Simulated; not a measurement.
Runs of the program on GdPd3. It takes space group Pm-3m (No. 221, cubic). Conventional cell: a = 4.080 Å, b = 4.080 Å, c = 4.080 Å, α = 90.00°, β = 90.00°, γ = 90.00°. Around Gd (site symmetry m-3m) lie 12 Pd at 2.88 Å. Pd (site symmetry 4/mmm) has 4 Gd at 2.88 Å and 8 Pd at 2.88 Å as nearest neighbours.

```tsv
task	level	spin	cell	k mesh	points for each segment of the path	atoms under strain	mesh quality	gap on the mesh (eV)	pressure (GPa)	moment (μB)	relaxed volume (Å³/atom)
band structure	PBEsol	collinear, ferromagnetic start	as given	7 × 7 × 7	14	-	not flagged	none	-0.8	7.05	-
single point	PBE0	collinear, ferromagnetic start	as given	4 × 4 × 4	-	-	coarse	none	4.8	7.09	-
elastic constants	PBEsol	collinear, ferromagnetic start	as given	5 × 5 × 5	-	relaxed	not flagged	none	(b)	7.12	-
single point	PBEsol0	collinear, ferromagnetic start	as given	4 × 4 × 4	-	-	coarse	none	-0.6	7.09	-
relaxation of cell and atoms	LDA	collinear, ferromagnetic start	relaxed	7 × 7 × 7	-	-	not flagged	-	0.0	7.04	16.35
band structure	LDA	non-collinear, ferromagnetic start, SOC	as given	5 × 5 × 5	14	-	not flagged	none	(a)	7.06	-
relaxation of cell and atoms	PBEsol	collinear, ferromagnetic start	relaxed	7 × 7 × 7	-	-	not flagged	-	0.0	7.05	16.88
band structure	LDA	collinear, ferromagnetic start	as given	7 × 7 × 7	14	-	not flagged	none	(c)	7.04	-
```

Alike in all rows: potentials or basis built-in PAW; cutoff (eV) 420; smearing fermi-dirac 0.05 eV.

Fill in the values left out.

(a) -5.8; (b) -1.0; (c) -5.5.

Caveats: some runs use coarse meshes; the PAW data sets come from PBE, with cores solved anew for the run's functional, which leaves a small shift of forces and pressure; spin-orbit coupling is left out, which moves the levels of the heavy elements (some runs); without U or exact exchange the f levels are misplaced, which can close gaps and shift moments and volumes (some runs); the thresholds are loose for stress (some runs); the magnetic or orbital state may not be the lowest (some runs); the plane-wave basis is chosen anew once the cell has moved, so the energies of steps on either side of that aren't comparable (some runs); elastic constants of metals need much finer meshes, so these are rough (some runs).

A k mesh can miss the band edges, and rows without SOC leave out spin-orbit coupling on Gd, Pd.

A gap of «none» marks a metal or a gap under the smearing width.

Runs at the PBE level aren't shown here.

Run times: 8 timed runs behind this (inputs of 4 atoms) took 5.3 to 72 s of wall time each (median 14 s), on 2 threads of various AMD EPYC and Intel Xeon processors. Among them: LDA band structure, 5.3 s; LDA cell relaxation, 7 s; PBEsol cell relaxation, 13 s; PBEsol elastic-constant run, 15 s; PBE0 single point, 69 s; LDA band structure with spin-orbit coupling, 72 s. Launch command: `dft run input.yaml --threads 2 --pin off --max-ram 5632MiB --backend cpu --events-out ev --progress --plain --runs-dir out`. This isn't a like-for-like benchmark. The hosts were shared, and the program was a development build.
